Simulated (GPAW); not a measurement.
# InTe: equation of state with M06-L

The system is InTe.

```xyz
2
Lattice="0.0000 3.0800 3.0800 3.0800 0.0000 3.0800 3.0800 3.0800 0.0000" Properties=species:S:1:pos:R:3 pbc="T T T"
Te    3.0800    3.0800    3.0800
In    0.0000    0.0000    0.0000
```

```yaml
Program: GPAW 26.7.0
Task: equation of state
Functional: M06-L
Potentials_or_basis: GPAW PAW data sets (gpaw-data 1.2.1)
Cutoff: 600 eV
Basis: pw
k_mesh: 6 × 6 × 6
Occupations: fermi-dirac, width 0.05 eV
Spin: no spin polarisation
Maxiter: 150
Eos_scales: "[0.94, 0.96, 0.98, 1.0, 1.02, 1.04, 1.06]"
```

* Equilibrium volume: 32.56 Å³/atom (rough: see the caveat)
* Bulk modulus: 37 GPa (rough)

Energy against volume, from the lowest point:
| volume (Å³/atom) | energy (meV/atom) |
| --- | --- |
| 27.465 | 106.74 |
| 28.049 | 78.80 |
| 28.634 | 55.50 |
| 29.218 | 36.25 |
| 29.802 | 20.79 |
| 30.387 | 8.60 |
| 30.971 | 0.00 |

Run time: 7 min on 1 thread of Intel(R) Xeon(R) Platinum 8488C (Sapphire Rapids), with other jobs on the host, peak memory 0.95 GiB.

Caveat: the minimum lies near or beyond the end of the volumes run; the PAW data sets were made with another functional, which shifts forces and pressure a little. Spin-orbit coupling is left out, which matters for the levels of Te.
